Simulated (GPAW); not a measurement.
# TaRu (Cmmm) in GPAW: notebook

The runs below take TaRu through relaxation of cell and atoms, with PBEsol.

Program: GPAW 26.7.0. These are calculated values, not measurements. Logs are shortened: lines on timing, memory, paths and dates and some standing lists are left out, and cuts for length are marked. The log counts tension as positive stress, the text compression.

## 1. The crystal as given

Symmetry: Cmmm, No. 65, orthorhombic system. Conventional cell: a = 3.308 Å, b = 4.683 Å, c = 4.162 Å, α = 90.00°, β = 90.00°, γ = 90.00°. Around Ta (site symmetry mmm) lie 4 Ru at 2.66 Å and 4 Ta at 2.87 Å. Ru (site symmetry mmm) has 4 Ta at 2.66 Å and 4 Ru at 2.87 Å as nearest neighbours.

The cell comes from a database or a generator and needn't be the stable form of this composition.

## 2. Relaxation of cell and atoms, PBEsol

File run.py:

```python
from ase import Atoms
from ase.filters import FrechetCellFilter
from ase.io import write
from ase.optimize import BFGS
from gpaw import GPAW, PW, setup_paths

setup_paths.insert(0, '.')

atoms = Atoms(['Ta', 'Ru'],
              cell=[[1.654122, -2.341613, 0.0],
                    [1.654122, 2.341613, 0.0],
                    [0.0, 0.0, 4.162423]],
              scaled_positions=[[0.5, 0.5, 0.5],
                                [0.0, 0.0, 0.0]],
              pbc=True)

calc = GPAW(mode=PW(600),
            xc='PBEsol',
            kpts={'size': (7, 7, 5), 'gamma': True},
            occupations={'name': 'fermi-dirac', 'width': 0.05},
            nbands=28,
            convergence={'density': 1e-05, 'forces': 0.0001},
            maxiter=150,
            txt='gpaw.txt')
atoms.calc = calc
opt = BFGS(FrechetCellFilter(atoms), trajectory='relax.traj', logfile='-')
done = opt.run(fmax=0.02, steps=60)
calc.write('gs.gpw')
write('result.traj', atoms)
print('Converged:', done)
print('Cell:', atoms.cell.cellpar().round(4))
print('Volume:', round(atoms.get_volume(), 4))
print(atoms.get_scaled_positions().round(5))
```

Potentials or basis: PAW data sets generated in the run's folder for this functional, pw.

Command:

```
> gpaw-setup -f PBEsol Ru Ta
> OMP_NUM_THREADS=1 python run.py
```

gpaw.txt:

```text
__  _  _
 | _ |_)|_||  |
 |__||  | ||/\| - 26.7.0

Input parameters:
  mode=PW(ecut=600.0),
  convergence={'density': 1e-05, 'forces': 0.0001},
  kpts=MonkhorstPack(size=(7, 7, 5), gamma=True),
  maxiter=150,
  nbands=28,
  occupations=Occupations(name='fermi-dirac', width=0.05),
  xc=XC(name='PBEsol')

Diagonalizing LCAO Hamiltonian
Converting LCAO to pw mode

           Ta

       Ru

Atoms  # Å, Bohr magnetons
|   | symbol |        x |        y |        z |    initial magnetic moments |
|---|--------|----------|----------|----------|-----------------------------|
| 0 |     Ta | 1.654122 | 0.000000 | 2.081212 | ( 0.0000,  0.0000,  0.0000) |
| 1 |     Ru | 0.000000 | 0.000000 | 0.000000 | ( 0.0000,  0.0000,  0.0000) |

Unit cell  # Å
| periodic |        x |         y |        z |  lengths |     angles |
|----------|----------|-----------|----------|----------|------------|
|      yes | 1.654122 | -2.341613 | 0.000000 | 2.866927 |  90.000000 |
|      yes | 1.654122 |  2.341613 | 0.000000 | 2.866927 |  90.000000 |
|      yes | 0.000000 |  0.000000 | 4.162423 | 4.162423 | 109.525018 |

Number of symmetries: 8
Symmetry operations  # r_c * U_cc + t_c -> r_c
|   | kind |            matrix            |
|---|------|------------------------------|
| 0 |  E   |  1, 0, 0,  0, 1, 0,  0, 0, 1 |
| 1 |  σ   |  1, 0, 0,  0, 1, 0,  0, 0,-1 |
| 2 |  σ   |  0, 1, 0,  1, 0, 0,  0, 0, 1 |
| 3 |  C2  |  0, 1, 0,  1, 0, 0,  0, 0,-1 |
| 4 |  σ   |  0,-1, 0, -1, 0, 0,  0, 0, 1 |
| 5 |  C2  |  0,-1, 0, -1, 0, 0,  0, 0,-1 |
| 6 |  C2  | -1, 0, 0,  0,-1, 0,  0, 0, 1 |
| 7 |  i   | -1, 0, 0,  0,-1, 0,  0, 0,-1 |
[... 215 lines left out ...]
Atoms  # Å, Bohr magnetons
|   | symbol |        x |        y |        z |    initial magnetic moments |
|---|--------|----------|----------|----------|-----------------------------|
| 0 |     Ta | 1.646218 | 0.000000 | 2.067137 | ( 0.0000,  0.0000,  0.0000) |
| 1 |     Ru | 0.000000 | 0.000000 | 0.000000 | ( 0.0000,  0.0000,  0.0000) |

Unit cell  # Å
| periodic |        x |         y |        z |  lengths |     angles |
|----------|----------|-----------|----------|----------|------------|
|      yes | 1.646218 | -2.326740 | 0.000000 | 2.850219 |  90.000000 |
|      yes | 1.646218 |  2.326740 | 0.000000 | 2.850219 |  90.000000 |
|      yes | 0.000000 |  0.000000 | 4.134273 | 4.134273 | 109.439572 |

Number of symmetries: 8
Symmetry operations  # r_c * U_cc + t_c -> r_c
|   | kind |            matrix            |
|---|------|------------------------------|
| 0 |  E   |  1, 0, 0,  0, 1, 0,  0, 0, 1 |
| 1 |  σ   |  1, 0, 0,  0, 1, 0,  0, 0,-1 |
| 2 |  σ   |  0, 1, 0,  1, 0, 0,  0, 0, 1 |
| 3 |  C2  |  0, 1, 0,  1, 0, 0,  0, 0,-1 |
| 4 |  σ   |  0,-1, 0, -1, 0, 0,  0, 0, 1 |
| 5 |  C2  |  0,-1, 0, -1, 0, 0,  0, 0,-1 |
| 6 |  C2  | -1, 0, 0,  0,-1, 0,  0, 0, 1 |
| 7 |  i   | -1, 0, 0,  0,-1, 0,  0, 0,-1 |
[... 688 lines left out ...]
       Ru

Atoms  # Å, Bohr magnetons
|   | symbol |         x |        y |         z |    initial magnetic moments |
|---|--------|-----------|----------|-----------|-----------------------------|
| 0 |     Ta |  1.686957 | 0.000000 |  2.032980 | ( 0.0000,  0.0000,  0.0000) |
| 1 |     Ru | -0.000000 | 0.000000 | -0.000000 | ( 0.0000,  0.0000,  0.0000) |

Unit cell  # Å
| periodic |         x |         y |         z |  lengths |     angles |
|----------|-----------|-----------|-----------|----------|------------|
|      yes |  1.686957 | -2.260404 | -0.000000 | 2.820506 |  90.000000 |
|      yes |  1.686957 |  2.260404 | -0.000000 | 2.820506 |  90.000000 |
|      yes | -0.000000 |  0.000000 |  4.065961 | 4.065961 | 106.531463 |
[... 205 lines left out ...]
No gap
No difference between direct/indirect transitions

Stress tensor  # eV/Ang^3
|         x |         y |        z |
|-----------|-----------|----------|
| -0.007889 |  0.000000 | 0.000000 |
|  0.000000 | -0.014677 | 0.000000 |
|  0.000000 |  0.000000 | 0.011245 |

Forces  # eV/Ang
|        x |       y |       z |
|----------|---------|---------|
| -0.00000 | 0.00000 | 0.00000 |  # Ta   0
|  0.00000 | 0.00000 | 0.00000 |  # Ru   1
[... 5 lines left out ...]
       Ru

Atoms  # Å, Bohr magnetons
|   | symbol |         x |        y |         z |    initial magnetic moments |
|---|--------|-----------|----------|-----------|-----------------------------|
| 0 |     Ta |  1.693560 | 0.000000 |  2.028960 | ( 0.0000,  0.0000,  0.0000) |
| 1 |     Ru | -0.000000 | 0.000000 | -0.000000 | ( 0.0000,  0.0000,  0.0000) |

Unit cell  # Å
| periodic |         x |         y |         z |  lengths |     angles |
|----------|-----------|-----------|-----------|----------|------------|
|      yes |  1.693560 | -2.259333 | -0.000000 | 2.823603 |  90.000000 |
|      yes |  1.693560 |  2.259333 | -0.000000 | 2.823603 |  90.000000 |
|      yes | -0.000000 | -0.000000 |  4.057921 | 4.057921 | 106.290717 |
[... 204 lines left out ...]
No gap
No difference between direct/indirect transitions

Stress tensor  # eV/Ang^3
|         x |         y |        z |
|-----------|-----------|----------|
| -0.006405 |  0.000000 | 0.000000 |
|  0.000000 | -0.012510 | 0.000000 |
|  0.000000 |  0.000000 | 0.014198 |

Forces  # eV/Ang
|        x |       y |       z |
|----------|---------|---------|
| -0.00000 | 0.00000 | 0.00000 |  # Ta   0
|  0.00000 | 0.00000 | 0.00000 |  # Ru   1
[... 7 lines left out ...]
Atoms  # Å, Bohr magnetons
|   | symbol |         x |         y |         z |    initial magnetic moments |
|---|--------|-----------|-----------|-----------|-----------------------------|
| 0 |     Ta |  1.871674 |  0.000000 |  1.936832 | ( 0.0000,  0.0000,  0.0000) |
| 1 |     Ru | -0.000000 | -0.000000 | -0.000000 | ( 0.0000,  0.0000,  0.0000) |

Unit cell  # Å
| periodic |        x |         y |         z |  lengths |     angles |
|----------|----------|-----------|-----------|----------|------------|
|      yes | 1.871674 | -2.260157 |  0.000000 | 2.934531 |  90.000000 |
|      yes | 1.871674 |  2.260157 | -0.000000 | 2.934531 |  90.000000 |
|      yes | 0.000000 |  0.000000 |  3.873664 | 3.873664 | 100.742570 |

Number of symmetries: 8
Symmetry operations  # r_c * U_cc + t_c -> r_c
|   | kind |            matrix            |
|---|------|------------------------------|
| 0 |  E   |  1, 0, 0,  0, 1, 0,  0, 0, 1 |
| 1 |  σ   |  1, 0, 0,  0, 1, 0,  0, 0,-1 |
| 2 |  σ   |  0, 1, 0,  1, 0, 0,  0, 0, 1 |
| 3 |  C2  |  0, 1, 0,  1, 0, 0,  0, 0,-1 |
| 4 |  σ   |  0,-1, 0, -1, 0, 0,  0, 0, 1 |
| 5 |  C2  |  0,-1, 0, -1, 0, 0,  0, 0,-1 |
| 6 |  C2  | -1, 0, 0,  0,-1, 0,  0, 0, 1 |
| 7 |  i   | -1, 0, 0,  0,-1, 0,  0, 0,-1 |
[... 213 lines left out ...]
       Ru

Atoms  # Å, Bohr magnetons
|   | symbol |        x |         y |         z |    initial magnetic moments |
|---|--------|----------|-----------|-----------|-----------------------------|
| 0 |     Ta | 2.068519 |  0.000000 |  1.847909 | ( 0.0000,  0.0000,  0.0000) |
| 1 |     Ru | 0.000000 | -0.000000 | -0.000000 | ( 0.0000,  0.0000,  0.0000) |

Unit cell  # Å
| periodic |        x |         y |         z |  lengths |    angles |
|----------|----------|-----------|-----------|----------|-----------|
|      yes | 2.068519 | -2.258893 | -0.000000 | 3.062902 | 90.000000 |
|      yes | 2.068519 |  2.258893 | -0.000000 | 3.062902 | 90.000000 |
|      yes | 0.000000 |  0.000000 |  3.695818 | 3.695818 | 95.037933 |

Number of symmetries: 8
Symmetry operations  # r_c * U_cc + t_c -> r_c
|   | kind |            matrix            |
|---|------|------------------------------|
| 0 |  E   |  1, 0, 0,  0, 1, 0,  0, 0, 1 |
| 1 |  σ   |  1, 0, 0,  0, 1, 0,  0, 0,-1 |
| 2 |  σ   |  0, 1, 0,  1, 0, 0,  0, 0, 1 |
| 3 |  C2  |  0, 1, 0,  1, 0, 0,  0, 0,-1 |
| 4 |  σ   |  0,-1, 0, -1, 0, 0,  0, 0, 1 |
| 5 |  C2  |  0,-1, 0, -1, 0, 0,  0, 0,-1 |
| 6 |  C2  | -1, 0, 0,  0,-1, 0,  0, 0, 1 |
| 7 |  i   | -1, 0, 0,  0,-1, 0,  0, 0,-1 |
[... 690 lines left out ...]
       Ru

Atoms  # Å, Bohr magnetons
|   | symbol |        x |         y |         z |    initial magnetic moments |
|---|--------|----------|-----------|-----------|-----------------------------|
| 0 |     Ta | 2.125413 |  0.000000 |  1.773990 | ( 0.0000,  0.0000,  0.0000) |
| 1 |     Ru | 0.000000 | -0.000000 | -0.000000 | ( 0.0000,  0.0000,  0.0000) |

Unit cell  # Å
| periodic |        x |         y |         z |  lengths |    angles |
|----------|----------|-----------|-----------|----------|-----------|
|      yes | 2.125413 | -2.282463 | -0.000000 | 3.118816 | 90.000000 |
|      yes | 2.125413 |  2.282463 |  0.000000 | 3.118816 | 90.000000 |
|      yes | 0.000000 | -0.000000 |  3.547979 | 3.547979 | 94.081103 |

Number of symmetries: 8
Symmetry operations  # r_c * U_cc + t_c -> r_c
|   | kind |            matrix            |
|---|------|------------------------------|
| 0 |  E   |  1, 0, 0,  0, 1, 0,  0, 0, 1 |
| 1 |  σ   |  1, 0, 0,  0, 1, 0,  0, 0,-1 |
| 2 |  σ   |  0, 1, 0,  1, 0, 0,  0, 0, 1 |
| 3 |  C2  |  0, 1, 0,  1, 0, 0,  0, 0,-1 |
| 4 |  σ   |  0,-1, 0, -1, 0, 0,  0, 0, 1 |
| 5 |  C2  |  0,-1, 0, -1, 0, 0,  0, 0,-1 |
| 6 |  C2  | -1, 0, 0,  0,-1, 0,  0, 0, 1 |
| 7 |  i   | -1, 0, 0,  0,-1, 0,  0, 0,-1 |
[... 213 lines left out ...]
       Ru

Atoms  # Å, Bohr magnetons
|   | symbol |        x |        y |         z |    initial magnetic moments |
|---|--------|----------|----------|-----------|-----------------------------|
| 0 |     Ta | 2.049393 | 0.000000 |  1.807171 | ( 0.0000,  0.0000,  0.0000) |
| 1 |     Ru | 0.000000 | 0.000000 | -0.000000 | ( 0.0000,  0.0000,  0.0000) |

Unit cell  # Å
| periodic |         x |         y |         z |  lengths |    angles |
|----------|-----------|-----------|-----------|----------|-----------|
|      yes |  2.049393 | -2.278798 | -0.000000 | 3.064789 | 90.000000 |
|      yes |  2.049393 |  2.278798 | -0.000000 | 3.064789 | 90.000000 |
|      yes | -0.000000 | -0.000000 |  3.614342 | 3.614342 | 96.067981 |
[... 923 lines left out ...]
No gap
No difference between direct/indirect transitions

Stress tensor  # eV/Ang^3
|         x |         y |         z |
|-----------|-----------|-----------|
| -0.022450 |  0.000000 |  0.000000 |
|  0.000000 | -0.012660 |  0.000000 |
|  0.000000 |  0.000000 | -0.031132 |

Forces  # eV/Ang
|        x |       y |       z |
|----------|---------|---------|
| -0.00000 | 0.00000 | 0.00000 |  # Ta   0
| -0.00000 | 0.00000 | 0.00000 |  # Ru   1
[... 223 lines left out ...]
No gap
No difference between direct/indirect transitions

Stress tensor  # eV/Ang^3
|         x |        y |         z |
|-----------|----------|-----------|
| -0.009006 | 0.000000 |  0.000000 |
|  0.000000 | 0.005104 |  0.000000 |
|  0.000000 | 0.000000 | -0.005697 |

Forces  # eV/Ang
|       x |       y |       z |
|---------|---------|---------|
| 0.00000 | 0.00000 | 0.00000 |  # Ta   0
| 0.00000 | 0.00000 | 0.00000 |  # Ru   1
[... 5 lines left out ...]
       Ru

Atoms  # Å, Bohr magnetons
|   | symbol |        x |         y |        z |    initial magnetic moments |
|---|--------|----------|-----------|----------|-----------------------------|
| 0 |     Ta | 2.145866 | -0.000000 | 1.684231 | ( 0.0000,  0.0000,  0.0000) |
| 1 |     Ru | 0.000000 |  0.000000 | 0.000000 | ( 0.0000,  0.0000,  0.0000) |

Unit cell  # Å
| periodic |         x |         y |         z |  lengths |    angles |
|----------|-----------|-----------|-----------|----------|-----------|
|      yes |  2.145866 | -2.148736 |  0.000000 | 3.036743 | 90.000000 |
|      yes |  2.145866 |  2.148736 | -0.000000 | 3.036743 | 90.000000 |
|      yes | -0.000000 | -0.000000 |  3.368463 | 3.368463 | 90.076575 |
[... 204 lines left out ...]
No gap
No difference between direct/indirect transitions

Stress tensor  # eV/Ang^3
|        x |        y |         z |
|----------|----------|-----------|
| 0.004101 | 0.000000 |  0.000000 |
| 0.000000 | 0.005400 |  0.000000 |
| 0.000000 | 0.000000 | -0.000040 |

Forces  # eV/Ang
|        x |       y |       z |
|----------|---------|---------|
|  0.00000 | 0.00000 | 0.00000 |  # Ta   0
| -0.00000 | 0.00000 | 0.00000 |  # Ru   1
[... 457 lines left out ...]
No gap
No difference between direct/indirect transitions

Stress tensor  # eV/Ang^3
|         x |         y |         z |
|-----------|-----------|-----------|
| -0.000030 |  0.000000 |  0.000000 |
|  0.000000 | -0.000026 |  0.000000 |
|  0.000000 |  0.000000 | -0.000032 |

Forces  # eV/Ang
|        x |        y |       z |
|----------|----------|---------|
| -0.00000 | -0.00000 | 0.00000 |  # Ta   0
| -0.00000 |  0.00000 | 0.00000 |  # Ru   1

# Writing to gs.gpw (mode='')
```

Wall time 3.3 min (1 thread of AMD EPYC 9R45 (Zen 5), shared host); peak memory 0.43 GiB.

What came out:

* Free energy: -21.5494 eV
* Relaxed volume: 15.51 Å³/atom
* Relaxed cell: a = 3.031 Å, b = 3.031 Å, c = 3.376 Å, α = 90.00°, β = 90.00°, γ = 90.00°
* Space group after relaxing (to 0.05 Å): P4/mmm (No. 123)
* Energy gained by relaxing: 192.1 meV/atom
* Ionic steps: 19
* Pressure after relaxing: 0.0 GPa
* Band gap on the k mesh: none (metal or under the smearing width)

The path:
```csv
step,energy change (eV),largest force (eV/Å),pressure (GPa),volume (Å³)
1,0.0000,0.0000,-8.32,32.24
2,-0.0228,0.0000,-4.14,31.67
3,-0.0309,0.0000,0.37,31.10
4,-0.0319,0.0000,0.44,31.09
5,-0.0398,0.0000,0.60,31.01
6,-0.0414,0.0000,0.25,31.05
7,-0.0550,0.0000,-11.88,32.77
8,-0.0398,0.0000,-22.33,34.54
9,-0.0751,0.0000,-14.32,33.17
10,-0.0871,0.0000,-15.42,33.36
11,-0.0952,0.0000,-22.07,34.42
12,-0.1441,0.0000,-18.20,33.76
13,-0.2019,0.0000,-12.49,32.86
14,-0.2898,0.0000,-4.96,31.76
15,-0.3753,0.0000,3.54,30.59
16,-0.3820,0.0000,0.51,30.95
17,-0.3837,0.0000,-0.51,31.06
18,-0.3842,0.0000,-0.19,31.03
19,-0.3842,0.0000,0.00,31.01
```

Final structure:
```cif
data_structure
_symmetry_space_group_name_H-M 'P 1'
_symmetry_Int_Tables_number 1
_cell_length_a 3.0309
_cell_length_b 3.0309
_cell_length_c 3.3757
_cell_angle_alpha 90.000
_cell_angle_beta 90.000
_cell_angle_gamma 90.000
_cell_volume 31.01
loop_
_atom_site_label
_atom_site_type_symbol
_atom_site_fract_x
_atom_site_fract_y
_atom_site_fract_z
_atom_site_occupancy
Ta1 Ta 0.50000 0.50000 0.50000 1
Ru1 Ru 0.00000 0.00000 0.00000 1
```

Caveat: the real-space grid changes only in steps as the cell moves. Spin-orbit coupling is left out, which matters for the levels of Ta.

(Part 1 of 2 ends here.)
